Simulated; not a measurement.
## Cu3Pt: the effect of target pressure

The system is Cu3Pt.

```
Pt Cu
1.0
     3.71000    0.00000    0.00000
     0.00000    3.71000    0.00000
     0.00000    0.00000    3.71000
Pt Cu
1 3
Direct
  0.00000 0.00000 0.00000
  0.50000 0.50000 0.00000
  0.50000 0.00000 0.50000
  0.00000 0.50000 0.50000
```

Alike in all runs:

| Property | Result |
| --- | --- |
| Program | unnamed code |
| Task | relaxation of cell and atoms |
| Functional | PBEsol |
| Potentials or basis | all-electron LAPW, scalar-relativistic |
| Basis error allowed | 0.002 eV/atom |
| k mesh | 7 × 7 × 7 |
| Occupations | fermi-dirac, width 0.05 eV |
| Spin | no spin polarisation |

Each run relaxes the cell or the atoms first.

```csv
target pressure,relaxed volume (Å³/atom)
0 GPa,12.34
5 GPa,12.05
10 GPa,?
20 GPa,11.37
30 GPa,11.02
```

Problem. What does the run with target pressure 10 GPa give?

Solution. Relaxed volume 11.80 Å³/atom.

Worked out: In Murnaghan's law V^(-B') rises as a straight line in P. The other rows fit best with B' = 4.9, V0 = 12.34 Å³/atom and B0 = 198 GPa, which gives 11.80 Å³/atom at 10 GPa, against the run's 11.80.

Run times: 5 timed runs behind this (PBEsol cell relaxation; inputs of 4 atoms) needed 28 to 38 s of wall time each (median 31 s), on 2 threads of Arm Neoverse V2. Launch command: `dft run input.yaml --threads 2 --pin off --max-ram 8192MiB --backend cpu --events-out ev --progress --plain --runs-dir out`. The hosts were shared with other jobs. The program was a development build.
